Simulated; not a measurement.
## How much do the gradients of CaF2 depend on the method?

Cell: a computed structure from the Materials Project (it need not be an observed phase), atoms as given.

```
Ca F
1.0
     5.92910    0.00000    0.00000
     0.00000    3.56362    0.00000
     0.00000    0.00000    6.99178
Ca F
4 8
Direct
  0.24907 0.25000 0.88814
  0.75093 0.75000 0.11186
  0.74907 0.25000 0.61186
  0.25093 0.75000 0.38814
  0.47858 0.25000 0.16574
  0.52142 0.75000 0.83426
  0.97858 0.25000 0.33426
  0.02142 0.75000 0.66574
  0.64349 0.75000 0.42648
  0.35651 0.25000 0.57352
  0.14349 0.75000 0.07352
  0.85651 0.25000 0.92648
```

Atom numbers follow the list; atoms alike are taken as one site, whose name carries the number of the first.

First run. Computed with an electronic-structure code: DFT, PBE, plane waves and PAW, scalar-relativistic, 420 eV cutoff, Γ-centred 4×6×3 k-points, Fermi–Dirac smearing 0.02 eV.

```json
{"site": "Ca", "atom": "1", "V_zz (10²¹ V/m²)": "-1.76", "η": "0.73"}
{"site": "F5", "atom": "5", "V_zz (10²¹ V/m²)": "-1.52", "η": "0.15"}
{"site": "F9", "atom": "9", "V_zz (10²¹ V/m²)": "1.56", "η": "0.17"}
```

Second run. The same atoms and settings, except that the functional is r2SCAN and the cutoff is 500 eV.

Question: What does the second run give?

Answer: 

| site | atom | V_zz | η | change of V_zz |
| --- | --- | --- | --- | --- |
| Ca | 1 | -1.84 | 0.73 | -0.08 |
| F5 | 5 | -1.58 | 0.13 | -0.06 |
| F9 | 9 | 1.51 | 0.19 | -0.05 |

The largest change of V_zz is on Ca, from -1.76 to -1.84. In per cent, |V_zz| changes by +4 on Ca, -3 to +4 on F (all sites that start above 0.5).

Run times: of two timed runs behind this (inputs of 12 atoms), the shorter took 10 s of wall time and the longer 25 s, on one thread of Intel Xeon Platinum 8375C (Ice Lake). Launch command: `dft run input.yaml --threads 1 --pin off --max-ram 2560MiB --backend cpu --events-out ev --progress --plain --runs-dir out`. The hosts were shared, so the times are rough. The program was a development build.
